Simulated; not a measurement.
# GaCu$_{3}$: what symmetry allows forces and stress to be

```
Ga Cu
1.0
    -1.83189    1.83189    3.64254
     2.12621   -2.12621    3.93321
     1.69196    1.98629   -3.78787
Ga Cu
1 3
Direct
  0.01092 0.01092 0.02183
  0.73245 0.23245 0.46490
  0.26025 0.76025 0.52050
  0.49638 0.49638 0.99277
```

Level of theory: DFT PBE, scalar-relativistic, plane waves, PAW.

Settings: cutoff 420 eV, Γ-centred mesh 14×14×14 on the computed 4-atom cell, Gaussian smearing of 0.10 eV; no spin polarisation.

This distorted cell has space group C2, with 2 operations.

**Question.** Without a calculation: in which directions can each atom feel a force?

**Answer.** A force must be left unchanged by every operation that keeps its atom in place, so it lies in the space that those operations leave fixed. Atoms that the group maps onto each other feel forces of one size.
```json
{"atom": "Ga1", "site symmetry": "2", "operations at the site": "2", "equivalent to atom": "1", "allowed force (Cartesian)": "along (0.71, 0.71, 0.00)"}
{"atom": "Cu2", "site symmetry": "2", "operations at the site": "2", "equivalent to atom": "2", "allowed force (Cartesian)": "along (0.71, 0.71, 0.00)"}
{"atom": "Cu3", "site symmetry": "2", "operations at the site": "2", "equivalent to atom": "3", "allowed force (Cartesian)": "along (0.71, 0.71, 0.00)"}
{"atom": "Cu4", "site symmetry": "2", "operations at the site": "2", "equivalent to atom": "4", "allowed force (Cartesian)": "along (0.71, 0.71, 0.00)"}
```

That leaves 4 independent force components of 12, tied by 1 condition that the forces sum to zero, so 3 remain. A relaxation in this cell that keeps the symmetry moves the atoms in these directions alone.

**Question.** And the stress tensor?

**Answer.** It must be invariant under the point group, which leaves 4 independent components: xx = yy. Further linear relations between components hold in this frame.

**Question.** Do the computed values obey this?

**Answer.** Yes. Forces (eV/Å):
```
Ga1 -0.284 -0.284  0.000
Cu2  0.443  0.443  0.000
Cu3 -0.314 -0.314  0.000
Cu4  0.155  0.155  0.000
```

Stress (GPa, compression positive, xx yy zz yz xz xy): -5.98 -5.98 -5.95 3.28 -3.28 3.80. The program imposes the same operations on density, forces and stress, so this confirms the analysis and is no independent test of the calculation.

Run time: the PBE single point behind this (4 atoms in its input) took 93 s of wall time on one thread (processor not recorded). The command was `dft run input.yaml --threads 1 --pin off --max-ram 1331MiB --backend cpu --events-out ev --progress --plain --runs-dir out`. The program was a development build.
